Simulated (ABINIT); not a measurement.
Runs of ABINIT 10.8.3 (patched build) on CuO (Tenorite). Symmetry: C2/c, No. 15, monoclinic system. Conventional cell: a = 4.684 Å, b = 3.423 Å, c = 5.129 Å, α = 90.00°, β = 99.54°, γ = 90.00°. Around Cu (site symmetry -1) lie 4 O at 1.95 to 1.96 Å. Around O (site symmetry 2) lie 4 Cu at 1.95 to 1.96 Å. 

| level | potentials or basis | k mesh | mesh quality | gap on the mesh (eV) | largest force (eV/Å) |
| --- | --- | --- | --- | --- | --- |
| LDA | JTH PAW LDA v2.0 | 6 × 6 × 3 | coarse | none | 0.46 |
| PBE | JTH PAW PBE v2.0 | 6 × 6 × 3 | coarse | none | 0.25 |
| PBEsol | JTH PAW PBE v2.0 | 6 × 6 × 3 | coarse | none | (b) |
| LDA | JTH PAW LDA v2.0 | 8 × 8 × 4 | not flagged | none | 0.47 |
| PBEsol | JTH PAW PBE v2.0 | 4 × 4 × 2 | coarse | none | 0.35 |
| PBE | JTH PAW PBE v2.0 | 4 × 4 × 2 | coarse | none | (a) |
| LDA | JTH PAW LDA v2.0 | 4 × 4 × 2 | coarse | none | 0.47 |

Alike in all rows: task single point; no spin polarisation; cell as given; cutoff (eV) 626; smearing fermi-dirac 0.05 eV.

Task: Fill in the values left out.

Result: (a) 0.27; (b) 0.34.

Caveats: some runs use coarse meshes; the run has no spin polarisation; semilocal functionals often make such compounds metallic where correlation or magnetic order opens a gap, which also shifts bond lengths; the PAW data sets were made with another functional, which shifts forces and pressure a little (some runs).

A gap of «none» marks a metal or a gap under the smearing width.

Wall time of the runs with 4 atoms in the input: PBE single point (2 runs), 31 to 68 s each; PBEsol single point (2 runs), 44 to 91 s each; LDA single point (3 runs), 26 s to 2.6 min each. They ran on one thread of Arm Neoverse V1. Launch command: `abinit run.abi > log 2>&1`. This isn't a like-for-like benchmark. The hosts were shared with other jobs, which can slow a run.
